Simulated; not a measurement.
Write the native input for the program that does the following.

```yaml
Task: single point
Functional: PBEsol
Potentials_or_basis: built-in PAW
Cutoff: "420 eV (not typed: the program's choice for these potentials)"
k_mesh: 5 × 5 × 4
Occupations: fermi-dirac, width 0.05 eV
Spin: non-collinear spin, random start
Starting_moments: "[[-0.0, -0.0, -0.0], [-0.0, 0.0, 0.0], [0.0, 0.0, 0.0], [0.0, 0.0, -0.0], [0.769, -0.683, -2.235], [-0.546, -0.509, -1.66]] μB"
```

The system is MnGaGe.

```xyz
6
Lattice="3.9460 0.0000 0.0000 0.0000 3.9460 0.0000 0.0000 0.0000 5.9109" Properties=species:S:1:pos:R:3 pbc="T T T"
Ge    1.9730    0.0000    4.2502
Ge    0.0000    1.9730    1.6606
Ga    1.9730    0.0000    1.7510
Ga    0.0000    1.9730    4.1599
Mn    1.9730    1.9730    0.0000
Mn    0.0000    0.0000    0.0000
```

The cell is a database's computed one.

One way to write it, as run:

input.yaml

```yaml
crystal:
  lattice:
    - [3.945957, 0.0, 0.0]
    - [0.0, 3.945957, 0.0]
    - [0.0, 0.0, 5.910882]
  atoms:
    - { symbol: Ge, position: [0.5, 0.0, 0.719053] }
    - { symbol: Ge, position: [0.0, 0.5, 0.280947] }
    - { symbol: Ga, position: [0.5, 0.0, 0.296227] }
    - { symbol: Ga, position: [0.0, 0.5, 0.703773] }
    - { symbol: Mn, position: [0.5, 0.5, 0.0], spin: 2.46, spin_axis: [0.769, -0.683, -2.235] }
    - { symbol: Mn, position: [0.0, 0.0, 0.0], spin: 1.82, spin_axis: [-0.546, -0.509, -1.66] }
hamiltonian:
  xc: pbesol
  pseudopotentials: { kind: paw }
magnetization:
  noncollinear: true
  spin_orbit: false
kpoints:
  mp_grid: { grid: [5, 5, 4] }
scf:
  occupations: { method: fermi_dirac, width: 0.05 }
output:
  forces: true
  stress: true
  eigenvalues: true
```

Potentials or basis: built-in PAW.

Run with:

```bash
$ dft run input.yaml --threads 2 --pin off --max-ram 5632MiB --backend cpu --events-out ev --progress --plain --runs-dir out
```

Results of the run:

```yaml
Pressure: -6.1 GPa
Largest_force: 0.344 eV/Å
Band_gap_on_the_k_mesh: none (metal or under the smearing width)
Net_moment: 4.17 μB per cell
Absolute_moment: 4.77 μB per cell
```

Caveat: the PAW data sets come from PBE, with cores solved anew for the run's functional, which leaves a small shift of forces and pressure; the starting moments weren't kept.

Wall time 17 s on 2 threads of AMD EPYC 9R45 96-Core Processor (Zen 5), on a shared host, peak memory 0.75 GiB.
